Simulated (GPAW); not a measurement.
Runs of GPAW 26.7.0 on TiSi. Symmetry: Cmmm, No. 65, orthorhombic system. The conventional cell has a = 3.632 Å, b = 4.235 Å, c = 3.804 Å, α = 90.00°, β = 90.00°, γ = 90.00°. Ti (site symmetry mmm) is surrounded by 8 Si at 2.63 to 2.85 Å and 4 Ti at 2.79 Å. Si (site symmetry mmm) is surrounded by 8 Ti at 2.63 to 2.85 Å and 4 Si at 2.79 Å. The cell comes from a database or a generator and needn't be the stable form of this composition.

```tsv
task	level	potentials or basis	cell	k mesh	smearing	band path	band points	pressure (GPa)	V0 of scaled cells (Å³/atom)	B0 (GPa)
single point	PBEsol	PAW data sets generated in the run's folder for this functional, pw	atoms moved at random, drawn with an rms of 0.15 Å	10 × 10 × 7	improved-tetrahedron-method	-	-	(a)	-	-
band structure	LDA	the program's PAW data sets (release 1.2.1) made for this functional, pw	as given	8 × 8 × 6	fermi-dirac 0.05 eV	GXSRAZGYX1A1TY,ZT	60	-7.5	-	-
band structure	PBEsol	PAW data sets generated in the run's folder for this functional, pw	as given	8 × 8 × 6	fermi-dirac 0.05 eV	GXSRAZGYX1A1TY,ZT	60	(b)	-	-
equation of state	PBEsol	PAW data sets generated in the run's folder for this functional, pw	as given	8 × 8 × 6	fermi-dirac 0.05 eV	-	-	-	14.27	144
equation of state	PBEsol	PAW data sets generated in the run's folder for this functional, pw	as given	10 × 10 × 7	fermi-dirac 0.05 eV	-	-	-	14.26	147
```

Alike in all rows: no spin polarisation; cutoff (eV) 600.

**Question.** Estimate the missing entries.

**Answer.** (a) -1.9; (b) -4.0.

Caveats: the cell was scaled at fixed shape and fractional positions, which overstates the stiffness of a crystal with free parameters, most of all of layers and chains (some runs); forces of over 1 eV/Å show positions far from the minimum, so gaps and moduli don't describe the material at rest (some runs).

Not every run made on this cell is shown here.

Wall-clock times with 2 atoms in the input: LDA band structure, 33 s; PBEsol band structure, 36 s; PBEsol single point, 92 s; PBEsol equation of state (2 runs), 2.4 to 4.2 min each. They ran on one thread of Arm Neoverse V1 or Arm Neoverse V2. Each time covers all that its run computed. The hosts were shared with other jobs.
